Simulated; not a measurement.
# How the field gradients follow the size of the cell in LiNbO2

Reference cell: a measured structure from the Crystallography Open Database (COD), its atoms then relaxed with PBE in this cell.

Space group P6_3/mmc (No. 194); a = 2.9210, c = 10.4590 Å, γ = 120.00°.

| site | Wyckoff | site symmetry | x | y | z |
| --- | --- | --- | --- | --- | --- |
| Li | 2a | -3m. | 0.0000 | 0.0000 | 0.0000 |
| Nb | 2d | -6m2 | 0.3333 | 0.6667 | 0.7500 |
| O | 4f | 3m. | 0.3333 | 0.6667 | 0.1233 |

One atom of each set is listed.

Method: Kohn–Sham DFT, PBE, plane waves and PAW, scalar-relativistic, collinear spin, 420 eV cutoff, Γ-centred 12×12×3 k-points, Fermi–Dirac smearing 0.02 eV. Start moments as typed (μB): 2 on each Nb, none on the rest.

The cell is scaled uniformly, and the ions relax again at each size. Sites with gradients under 0.05 are left out.

| V/V₀ | Nb V_zz (η) | O V_zz (η) |
| --- | --- | --- |
| 0.94 | 3.68 (0.00) | -1.55 (0.00) |
| 0.96 | ? | ? |
| 0.98 | 4.09 (0.00) | -1.72 (0.00) |
| 1.00 | 4.26 (0.00) | -1.80 (0.00) |
| 1.02 | 4.41 (0.00) | -1.89 (0.00) |
| 1.04 | 4.53 (0.00) | -1.98 (0.00) |
| 1.06 | 4.64 (0.00) | -2.07 (0.00) |

Problem. Fill in the row for V/V₀ = 0.96 (V_zz in 10²¹ V/m²).

Solution. Nb: 3.90 (0.00), O: -1.63 (0.00). Worked for Nb: a power law through the other 6 rows, |V_zz| = 4.21 × (V/V₀)^1.93, gives 3.89 at V/V₀ = 0.96, against 3.90 from the run (-0.2 %). Logarithmic slopes d ln|V_zz|/d ln V over the series: Nb 1.9, O 2.4. Point charges on a uniformly scaled lattice would give −1; atoms that shift within the cell as it changes, and charge that moves in the bonds, make the difference.

Without spin–orbit coupling (the program notes it for Nb) the gradients can shift by some per cent, and by up to a factor of two, as the program warns. The start moments die out, and the run ends without spin.

Time and hardware: 7 timed runs behind this (inputs of 8 atoms) took 21 to 27 s of wall time each (median 24 s), on one thread of Intel Xeon Platinum 8488C (Sapphire Rapids). Launch command: `dft run input.yaml --threads 1 --pin off --max-ram 3072MiB --backend cpu --events-out ev --progress --plain --runs-dir out`. The hosts were shared, and the program was a development build.
